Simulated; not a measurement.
Write the native input for the program that does the following.

```
Task                : relaxation of cell and atoms
Functional          : revPBE
Potentials or basis : built-in PAW
Cutoff              : 420 eV (not typed: the program's choice for these potentials)
k mesh              : 8 × 8 × 8
Occupations         : fermi-dirac, width 0.05 eV
Spin                : no spin polarisation
```

Crystal: Bi2Se3 (Paraguanajuatite).

```
Bi Se
1.0
     2.07150    1.19598    9.54533
    -2.07150    1.19598    9.54533
     0.00000   -2.39196    9.54533
Bi Se
2 3
Direct
  0.59920 0.59920 0.59920
  0.40080 0.40080 0.40080
  0.78830 0.78830 0.78830
  0.21170 0.21170 0.21170
  0.00000 0.00000 0.00000
```

One way to write it, as run:

input.yaml

```yaml
crystal:
  lattice:
    - [2.0715, 1.1959810826, 9.5453333333]
    - [-2.0715, 1.1959810826, 9.5453333333]
    - [0.0, -2.3919621653, 9.5453333333]
  atoms:
    - { symbol: Bi, position: [0.5992, 0.5992, 0.5992] }
    - { symbol: Bi, position: [0.4008, 0.4008, 0.4008] }
    - { symbol: Se, position: [0.7883, 0.7883, 0.7883] }
    - { symbol: Se, position: [0.2117, 0.2117, 0.2117] }
    - { symbol: Se, position: [0.0, 0.0, 0.0] }
hamiltonian:
  xc: revpbe
  pseudopotentials: { kind: paw }
kpoints:
  mp_grid: { grid: [8, 8, 8] }
scf:
  occupations: { method: fermi_dirac, width: 0.05 }
output:
  forces: true
  stress: true
  eigenvalues: true
relax:
  f_tol: 0.01
  max_steps: 40
  cell: { stress_tol: 0.05 }
```

Potentials or basis: built-in PAW.

The run is started by

```console
$ dft run input.yaml --threads 2 --pin off --max-ram 5632MiB --backend cpu --events-out ev --progress --plain --runs-dir out
```

It gave:

```json
{
 "Relaxed volume": "37.69 Å³/atom",
 "Relaxed cell": "a = 12.453 Å, b = 12.453 Å, c = 12.453 Å, α = 19.51°, β = 19.51°, γ = 19.51°",
 "Space group after relaxing (to 0.05 Å)": "R-3m (No. 166)",
 "Energy gained by relaxing": "51.0 meV/atom",
 "Ionic steps": "14",
 "Pressure after relaxing": "0.0 GPa",
 "Band gap on the k mesh": "0.90 eV, indirect (least direct gap 1.20 eV)"
}
```

Caveat: the volume moved by over 15 %; the plane-wave basis is chosen anew once the cell has moved, so the energies of steps on either side of that aren't comparable; spin-orbit coupling is left out, which as a rule narrows the gap of such compounds by several tenths of an eV; the PAW data sets come from PBE, with cores solved anew for the run's functional, which leaves a small shift of forces and pressure.

Wall time 3.4 min on 2 threads of Arm Neoverse V2 (shared host), peak memory 0.72 GiB.
